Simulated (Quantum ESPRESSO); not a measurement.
BN:

```
N B
1.0
     2.49824    0.00000    0.00000
    -1.24912    2.16354    0.00000
     0.00000    0.00000    6.63570
N B
2 2
Cartesian
  1.2491 0.7212 1.6589
  0.0000 1.4424 4.9768
  1.2491 0.7212 4.9768
  0.0000 1.4424 1.6589
```

Program: Quantum ESPRESSO 7.5. Alike in all runs: no spin polarisation; cell as given. Hardware: 1 thread of Arm Neoverse V2, on a shared host.

**Question.** Order these runs on this cell by their wall time, lowest first.
A. task band structure; level LDA; potentials or basis PseudoDojo 0.4.1 SR LDA standard; k mesh 12 × 12 × 4; cutoff (eV) 1143; smearing fermi-dirac 0.05 eV; form of the LDA correlation PW92; SCF threshold 8e-10 Ry; mesh quality not flagged
B. task single point; level PBE0; potentials or basis SG15 PBE 1.2; k mesh 7 × 7 × 2; cutoff (eV) 1197; smearing fixed; SCF threshold 1e-07 Ry; q mesh for exact exchange 7 × 7 × 2; cutoff for exact exchange 2394.6 eV; mesh quality coarse
C. task band structure; level LDA; potentials or basis JTH 2.0 LDA; k mesh 12 × 12 × 4; cutoff (eV) 680; smearing fermi-dirac 0.05 eV; form of the LDA correlation PW92; SCF threshold 8e-10 Ry; mesh quality not flagged

**Answer.** C (29 s), A (70 s), B (250 s).

Caveats: some runs use coarse meshes.

Runs at the PBE level aren't shown here.
